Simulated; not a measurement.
## RbBr (Pm-3m): from strained cells to moduli

```
Rb Br
1.0
     4.12608    0.00000    0.00000
     0.00000    4.12608    0.00000
     0.00000    0.00000    4.12608
Rb Br
1 1
Direct
  0.00000 0.00000 0.00000
  0.50000 0.50000 0.50000
```

The conventional cell has a = 4.126 Å, b = 4.126 Å, c = 4.126 Å, α = 90.00°, β = 90.00°, γ = 90.00°. Rb (atom 1) has 8 Br at 3.57 Å as nearest neighbours. Br (atom 2) is surrounded by 8 Rb at 3.57 Å.

Computed, not measured; unless marked otherwise by r²SCAN, all-electron LAPW, scalar-relativistic. k mesh 6×6×6, strains of ±0.008, fixed occupations, basis error target 0.5 meV/atom. The cell was relaxed by PAW under this functional. This phase needn't be the one found at ambient conditions.

The cell is cubic and carries a residual pressure of 0.02 GPa at this level. Each strain component that symmetry leaves independent is applied at ±0.008 and ±0.016, the ions relax wherever a strain frees them, and the stress (tension positive, GPa) is read. Shears are engineering strains, γ = 2ε.

```tsv
strain	size	σxx	σyy	σzz	σyz	σxz	σxy
xx	-0.016	-0.6494	-0.1426	-0.1426	0.0000	0.0000	0.0000
xx	-0.008	-0.3290	-0.0794	-0.0794	0.0000	0.0000	0.0000
xx	+0.008	0.2760	0.0333	0.0333	0.0000	0.0000	0.0000
xx	+0.016	0.5622	0.0832	0.0832	0.0000	0.0000	0.0000
yz	-0.016	-0.0289	-0.0274	-0.0274	-0.1215	0.0000	0.0000
yz	-0.008	-0.0228	-0.0225	-0.0225	-0.0607	0.0000	0.0000
yz	+0.008	-0.0228	-0.0225	-0.0225	0.0607	0.0000	0.0000
yz	+0.016	-0.0289	-0.0274	-0.0274	0.1215	0.0000	0.0000
```

The slope is [8(σ(+δ) − σ(−δ)) − (σ(+2δ) − σ(−2δ))]/(12δ), and the program imposes the crystal's symmetry on the matrix.

What are the independent elastic constants?

C11 = 37.8, C12 = 7.0, C44 = 7.6 GPa.

Do they meet the Born conditions?

C11 − C12 = 30.8, C11 + 2C12 = 51.9 and C44 = 7.6 GPa must all be positive, so the crystal is elastically stable; that says nothing yet of its phonons.

What moduli does a random aggregate of grains have?

B = (C11 + 2C12)/3 = 17.3 GPa. G_V = (C11 − C12 + 3C44)/5 = 10.7 and G_R = 5(C11 − C12)C44/(4C44 + 3(C11 − C12)) = 9.5, so G_H = 10.1 GPa. Then E = 9BG/(3B + G) = 25.4 GPa, ν = (3B − 2G)/(6B + 2G) = 0.255 and B/G = 1.71, on the brittle side of Pugh's 1.75 (a rule of thumb, made for metals; it doesn't predict ductility here).

With the density of 3.909 g/cm³, how fast does sound travel, and what Debye temperature follows?

```csv
direction,slow (m/s),middle (m/s),fast (m/s)
[100],1393,1393,3109
[110],1393,1983,2771
[111],1808,1808,2648
```

The mean of v⁻³ over directions and branches gives v_m = 1765 m/s and θ_D = (ħ/k_B) v_m (6π²n)^(1/3) = 160 K, n being atoms per volume. Young's modulus spans 20 to 36 GPa over directions, and the universal anisotropy index is 0.62.

How far do the constants move if PAW replaces LAPW in the same cell?

```
constant  LAPW (GPa)  PAW (GPa)  difference
     C11        37.8       37.8         0.0
     C12         7.0        7.1         0.1
     C44         7.6        7.6         0.0
```

How far do the constants move if all-electron PAW (datasets made for the crystal) replaces LAPW in the same cell?

```tsv
constant	LAPW (GPa)	all-electron PAW (datasets made for the crystal) (GPa)	difference
C11	37.8	37.8	0.0
C12	7.0	7.1	0.1
C44	7.6	7.6	0.0
```

How do the constants change if the ions are clamped to the homogeneous strain?

None moves by more than 0.3 GPa: by symmetry a homogeneous strain puts no force on these sites.

What happens at 30 GPa (cell relaxed there)?

The volume falls to 0.6063 of its value, and C11 = 163.9, C12 = 115.8, C44 = 83.6 GPa (slopes of the stress), in this structure whether or not another phase takes over.

Limits of these numbers: the frozen-core PAW files of the compared runs were fitted under PBE, their cores solved anew for this functional.

Time and hardware: 5 timed runs behind this (r2SCAN elastic-constant; inputs of 2 atoms) took 51 s to 2.3 min of wall time each (median 1.8 min), on one thread of Arm Neoverse V2. Launch command: `dft run input.yaml --threads 1 --pin off --max-ram 2560MiB --backend cpu --events-out ev --progress --plain --runs-dir out`. The hosts were shared, so the times are rough. The program was a development build.
